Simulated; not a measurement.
Runs of the program on YbS. Symmetry: Fm-3m, No. 225, cubic system. Conventional cell: a = 5.677 Å, b = 5.677 Å, c = 5.677 Å, α = 90.00°, β = 90.00°, γ = 90.00°. Yb (site symmetry m-3m) is surrounded by 6 S at 2.84 Å. S (site symmetry m-3m) has 6 Yb at 2.84 Å as nearest neighbours.

```csv
task,level,spin,cell,k mesh,points for each segment of the path,gap on the mesh (eV),pressure (GPa),moment (μB),relaxed volume (Å³/atom)
band structure,PBEsol,"non-collinear, ferromagnetic start, SOC",as given,6 × 6 × 6,14,none,(b),0.00,-
relaxation of cell and atoms,PBEsol,"collinear, ferromagnetic start",relaxed,8 × 8 × 8,-,-,0.0,0.00,20.42
relaxation of cell and atoms,RPBE,"collinear, ferromagnetic start",relaxed,8 × 8 × 8,-,-,0.0,0.00,22.80
band structure,LDA,"non-collinear, ferromagnetic start, SOC",as given,6 × 6 × 6,14,none,-9.6,0.00,-
band structure,revPBE,"collinear, ferromagnetic start",as given,8 × 8 × 8,14,none,-0.8,0.00,-
band structure,RPBE,"collinear, ferromagnetic start",as given,8 × 8 × 8,14,none,-0.1,0.00,-
relaxation of cell and atoms,LDA,"collinear, ferromagnetic start",relaxed,8 × 8 × 8,-,none,0.0,0.00,19.64
band structure,PBEsol,"collinear, ferromagnetic start",as given,8 × 8 × 8,14,none,-6.3,0.00,-
band structure,LDA,"collinear, ferromagnetic start",as given,8 × 8 × 8,14,none,(a),0.00,-
```

Alike in all rows: potentials or basis built-in PAW; cutoff (eV) 420; smearing fermi-dirac 0.05 eV.

Fill in the values left out.

(a) -8.7; (b) -7.3.

Caveats: without U or exact exchange the f levels are misplaced, which can close gaps and shift moments and volumes; the PAW data sets come from PBE, with cores solved anew for the run's functional, which leaves a small shift of forces and pressure; the starting moments weren't kept; spin-orbit coupling is left out, which moves the levels of the heavy elements (some runs); the plane-wave basis is chosen anew once the cell has moved, so the energies of steps on either side of that aren't comparable (some runs); the thresholds are loose for stress (some runs); the volume moved by -11 % from the deposited cell, more than functionals usually miss (some runs).

A k mesh can miss the band edges, and rows without SOC leave out spin-orbit coupling on Yb.

A gap of «none» marks a metal or a gap under the smearing width.

Runs at the PBE level aren't shown here.

Cost: 9 timed runs behind this (inputs of 2 atoms) took 4.6 to 38 s of wall time each (median 5.6 s), on 2 threads of Arm Neoverse V1 or Arm Neoverse V2. For example: revPBE band structure, 4.6 s; RPBE cell relaxation, 5.3 s; LDA band structure, 5.5 s; LDA cell relaxation, 9.4 s; PBEsol cell relaxation, 13 s; LDA band structure with spin-orbit coupling, 38 s. Launch command: `dft run input.yaml --threads 2 --pin off --max-ram 5632MiB --backend cpu --events-out ev --progress --plain --runs-dir out`. This isn't a like-for-like benchmark. The hosts were shared with other jobs. The program was a development build.
